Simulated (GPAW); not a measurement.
A run of GPAW 26.7.0 is set up as follows.

The input run.py:

```python
from ase.filters import FrechetCellFilter
from ase.io import read, write
from ase.optimize import LBFGS
from gpaw import GPAW, PW

atoms = read('ZnS.cif')

calc = GPAW(mode=PW(600),
            xc='MGGA_X_TASK+LDA_C_PW',
            kpts={'size': (6, 6, 3), 'gamma': True},
            occupations={'name': 'fermi-dirac', 'width': 0.05},
            nbands=31,
            convergence={'density': 1e-06, 'energy': 1e-06, 'eigenstates': 1e-10},
            maxiter=150,
            txt='gpaw.txt')
atoms.calc = calc
opt = LBFGS(FrechetCellFilter(atoms), trajectory='relax.traj', logfile='-')
done = opt.run(fmax=0.02, steps=40)
calc.write('gs.gpw')
write('result.traj', atoms)
print('Converged:', done)
print('Cell:', atoms.cell.cellpar().round(4))
print('Volume:', round(atoms.get_volume(), 4))
print(atoms.get_scaled_positions().round(5))
```

ZnS.cif

```cif
data_ZnS
_cell_length_a 3.81100000
_cell_length_b 3.81100000
_cell_length_c 6.23400000
_cell_angle_alpha 90.00000000
_cell_angle_beta 90.00000000
_cell_angle_gamma 120.00000000
_space_group_name_H-M_alt 'P6_3mc'
_space_group_name_Hall 'P 6c -2c'
_space_group_IT_number 186
loop_
_space_group_symop_operation_xyz
'x,y,z'
'x-y,x,z+1/2'
'-y,x-y,z'
'-x,-y,z+1/2'
'-x+y,-x,z'
'y,-x+y,z+1/2'
'y,x,z+1/2'
'x,x-y,z'
'x-y,-y,z+1/2'
'-y,-x,z'
'-x,-x+y,z+1/2'
'-x+y,y,z'
loop_
_atom_site_label
_atom_site_type_symbol
_atom_site_symmetry_multiplicity
_atom_site_Wyckoff_symbol
_atom_site_fract_x
_atom_site_fract_y
_atom_site_fract_z
_atom_site_occupancy
Zn1 Zn 2 b 0.6666666667 0.3333333333 0.5000000000 1
S1 S 2 b 0.6666666667 0.3333333333 0.8850000000 1
```

Potentials or basis: GPAW PAW data sets (gpaw-data 1.2.1), pw.

Launch:

```sh
$ OMP_NUM_THREADS=1 python run.py
```

Task: Estimate the relaxed volume.

Result: 21.17 Å³/atom.

Task: What does it give for the space group after relaxing (to 0.05 Å)?

Result: P6_3mc (No. 186).

Task: Estimate the relaxed cell.

Result: a = 3.913 Å, b = 3.913 Å, c = 6.387 Å, α = 90.00°, β = 90.00°, γ = 120.00°.

Task: What does it give for the band gap on the k mesh?

Result: 3.58 eV, direct.

Forces in eV/Å, atoms in the order of the input:
```
Zn   0.000  0.000  0.006
Zn   0.000  0.000  0.006
S    0.000  0.000 -0.006
S    0.000  0.000 -0.006
```

Caveat: the real-space grid changes only in steps as the cell moves; the PAW data sets were made with another functional, which shifts forces and pressure a little. Zero-point motion and thermal expansion aren't in these numbers.

The TASK cell relaxation behind this (4 atoms in its input) took 11 min of wall time on one thread of AMD EPYC 9R14 (Zen 4). The host was shared, so the time is rough.
